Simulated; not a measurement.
**In2O3: a line through a two-coordinate scan**

One line of a two-coordinate grid on In₂O₃ (R-3c, No. 167; 10 atoms in the cell): normal strain along z is varied, at engineering shear strain xy = −7.3 %.

Computed with an electronic-structure code (DFT PBEsol, scalar-relativistic, plane waves, PAW, unless a step's input says otherwise).

## Step 1: The structure to begin with

Symmetry: R-3c, No. 167, trigonal system. The conventional cell has a = 5.512 Å, b = 5.512 Å, c = 14.534 Å, α = 90.00°, β = 90.00°, γ = 120.00°. In (site symmetry 3) has 6 O at 2.13 to 2.26 Å as nearest neighbours. Around O (site symmetry 2) lie 4 In at 2.13 to 2.26 Å.

Coordinates:

```xyz
10
Lattice="2.7560 1.5912 4.8445 -2.7560 1.5912 4.8445 0.0000 -3.1824 4.8445" Properties=species:S:1:pos:R:3 pbc="T T T"
In    0.0000    0.0000    5.1951
In    0.0000    0.0000    2.0717
In    0.0000    0.0000    9.3385
In    0.0000    0.0000   12.4619
O    -1.1253    1.5912    8.4779
O    -0.8153   -1.7702    8.4779
O     1.9407    0.1790    8.4779
O     1.1253   -1.5912    6.0557
O     0.8153    1.7702    6.0557
O    -1.9407   -0.1790    6.0557
```

It is the result of an earlier relaxation at this level (volume 12.75 Å³/atom; gap on the mesh: 1.12 eV).

## Step 2: What is varied

The energy is mapped over two homogeneous strains (x along [1 0 0], y along [1 2 0], z along [0 0 1] of the conventional cell).

The axes are (1) engineering shear strain xy: 7 values from −22.0 %; (2) normal strain along z: 7 values from −7.00 %.

Nothing else is relaxed (fractional coordinates fixed). Energies count from the relaxed crystal. Points are written as (first, second).

## Step 3: Grid point (−7.3 %, −7.00 %)

input.yaml reads:

```yaml
crystal:
  lattice:
    - [2.6976805704, 1.4901684062, 4.5054112629]
    - [-2.8143137494, 1.692182998, 4.5054112629]
    - [0.116633179, -3.1823514043, 4.5054112629]
  atoms:
    - { symbol: In, position: [0.3574536553, 0.3574536553, 0.3574536553] }
    - { symbol: In, position: [0.1425463447, 0.1425463447, 0.1425463447] }
    - { symbol: In, position: [0.6425463447, 0.6425463447, 0.6425463447] }
    - { symbol: In, position: [0.8574536553, 0.8574536553, 0.8574536553] }
    - { symbol: O, position: [0.5458387896, 0.9541612104, 0.25] }
    - { symbol: O, position: [0.25, 0.5458387896, 0.9541612104] }
    - { symbol: O, position: [0.9541612104, 0.25, 0.5458387896] }
    - { symbol: O, position: [0.4541612104, 0.0458387896, 0.75] }
    - { symbol: O, position: [0.75, 0.4541612104, 0.0458387896] }
    - { symbol: O, position: [0.0458387896, 0.75, 0.4541612104] }
basis:
  ecutwfc: 520.0
kpoints:
  mp_grid: { grid: [6, 6, 6] }
hamiltonian:
  xc: pbesol
scf:
  occupations: { method: gaussian, width: 0.05 }
output:
  forces: true
  stress: true
  eigenvalues: true
```

Run with:

```sh
> dft run input.yaml --threads 2 --pin off --max-ram 4096MiB --backend cpu --events-out ev --progress --plain --runs-dir out
```

Further runs follow: the other points of the line.

Before running it: what results should come out? Wanted: for each run, normal strain along z; energy; slope; pressure; largest force on an atom.

The runs gave:

```
normal strain along z (%)  step  energy (meV/atom)  slope (meV/atom per %)  pressure (GPa)  band gap on the k-mesh (eV)  largest force on an atom (eV/Å)
                    −7.00     3                 77                   −17.1            14.2                         1.37                             1.16
                    −4.67     4                 45                   −10.9             9.1                         1.29                             0.84
                    −2.33     5                 26                    −5.4             4.7                         1.17                             0.66
                     0.00     6                 19                    −0.4             0.7                         1.04                             0.61
                     2.33     7                 23                     4.0            −2.7                         0.89                             0.65
                     4.67     8                 38                     8.0            −5.7                         0.72                             0.71
                     7.00     9                 60                    11.5            −8.3                         0.55                             0.76
```

Energies count from the relaxed crystal. Slopes come from the forces (and the stress, where the cell changes), not from differences of energies.

In words: Along the line the energy is lowest at 0.00 %, 19 meV/atom from the zero. A fit to energies and slopes at the lowest point and its two neighbours puts the minimum at 0.198 %, with a curvature of about 2 meV/atom per %². Divided by the reference volume, that is a stiffness of about 250 GPa for this pattern of strain, with the ions clamped. The well is lopsided: two grid steps out, the energy rises by 26 meV/atom towards smaller values and 19 meV/atom towards larger ones. The highest point computed, at −7.00 %, lies 58 meV/atom above the lowest. This is one cut through a surface in two coordinates; the map's lowest point lies off it. With the other coordinates free, the energies away from the reference would be the same or lower.

These are semilocal Kohn-Sham gaps, which aren't the measured quantity. Such gaps usually fall short of the measured ones.

Timing: 9 timed runs behind this (inputs of 10 atoms) needed 16 s to 8.2 min of wall time each (median 22 s), on 2 threads of Intel Xeon Platinum 8375C (Ice Lake). For example: PBEsol single point (7 runs), 16 to 26 s each; PBEsol cell relaxation, 33 s. Each time covers all that its run computed. The hosts were shared, and the program was a development build.
